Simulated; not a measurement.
# ZrSnTe (P4/nmm): equation of state

One table from this session's results is given with a row withheld; the runs are named, their logs left out.

Computed with an electronic-structure code (DFT r²SCAN, scalar-relativistic, plane waves, PAW, unless a step's input says otherwise).

1 further run of the same task is left out (it didn't finish). Runs told in other sessions of the task aren't counted.

**The structure to begin with**

Symmetry: P4/nmm, No. 129, tetragonal system. Conventional cell: a = 4.093 Å, b = 4.093 Å, c = 8.795 Å, α = 90.00°, β = 90.00°, γ = 90.00°. Sn (site symmetry -4m2) is surrounded by 4 Sn at 2.89 Å and 4 Zr at 3.09 Å. Te (site symmetry 4mm) is surrounded by 5 Zr at 3.07 to 3.14 Å. Zr (site symmetry 4mm) has 5 Te at 3.07 to 3.14 Å and 4 Sn at 3.09 Å in its first shell of neighbours.

Coordinates:

```
CELL_PARAMETERS angstrom
4.09289 0.00000 0.00000
0.00000 4.09289 0.00000
0.00000 0.00000 8.79528
ATOMIC_POSITIONS crystal
Sn 0.00000 0.00000 0.00000
Sn 0.50000 0.50000 0.00000
Te 0.50000 0.00000 0.61992
Te 0.00000 0.50000 0.38008
Zr 0.50000 0.00000 0.26335
Zr 0.00000 0.50000 0.73665
```

An earlier run at r²SCAN left this cell at 24.556 Å³/atom and 0.00 GPa (8×8×4 mesh).

Volume factors to run: 0.980, 1.020, 0.960, 1.040, 1.070.

Set-up of the first run:

Input file input.yaml:

```yaml
crystal:
  lattice:
    - [4.0654191414, 0.0, 0.0]
    - [0.0, 4.0654191414, 0.0]
    - [0.0, 0.0, 8.7362519684]
  atoms:
    - { symbol: Sn, position: [0.0, 0.0, 0.0] }
    - { symbol: Sn, position: [0.5, 0.5, 0.0] }
    - { symbol: Te, position: [0.5, 0.0, 0.6199158857] }
    - { symbol: Te, position: [0.0, 0.5, 0.3800841143] }
    - { symbol: Zr, position: [0.5, 0.0, 0.2633507893] }
    - { symbol: Zr, position: [0.0, 0.5, 0.7366492107] }
basis:
  ecutwfc: 500
  ecutrho_ratio: 4
kpoints:
  mp_grid: { grid: [8, 8, 4] }
hamiltonian:
  xc: r2scan
scf:
  occupations: { method: gaussian, width: 0.05 }
output:
  forces: true
  stress: true
  eigenvalues: true
relax:
  f_tol: 0.01
  max_steps: 40
  cell: { stress_tol: 0.1, fix: [volume] }
```

Launch:

```bash
dft run input.yaml --threads 4 --pin off --max-ram 7168MiB --backend cpu --events-out ev --progress --plain --runs-dir out
```

Steps of the session up to this table: Scaling the volume by 0.980; Volume × 1.020; At 0.960 of the relaxed volume; Volume × 1.040; At 1.070 of the relaxed volume.

One table of the session follows, with a row left open; its other results are not shown here.

It belongs to the step «Energy and pressure against volume». 

```
volume (Å³/atom)  energy (meV/atom)  pressure (GPa)
          23.574              11.57            3.91
          24.065               2.79            1.85
          24.556               0.00            0.00
          25.047                  ?               ?
          25.538               9.93           -3.13
          26.275              28.82           -5.05
```

**Question.** Estimate the row for volume (Å³/atom) = 25.047.

Worked estimate for «energy (meV/atom)». A straight line through the neighbours (24.556, 0.00) and (25.538, 9.93) gives 0.00 + (9.93 − 0.00) × (25.047 − 24.556) / (25.538 − 24.556) = 4.96; a parabola fitted to 4 rows on both sides gives 2.68.

The run gave: energy (meV/atom): 2.57; pressure (GPa): -1.65. In «energy (meV/atom)» the line misses by +2.39 and the parabola by +0.11.

Wall times with 6 atoms in the input, where recorded: r2SCAN fixed-volume relaxation (5 runs), 50 to 57 s each; r2SCAN single point, 76 s. They ran on 4 threads of Arm Neoverse V1. This isn't a like-for-like benchmark. The hosts were shared with other jobs. The program was a development build.
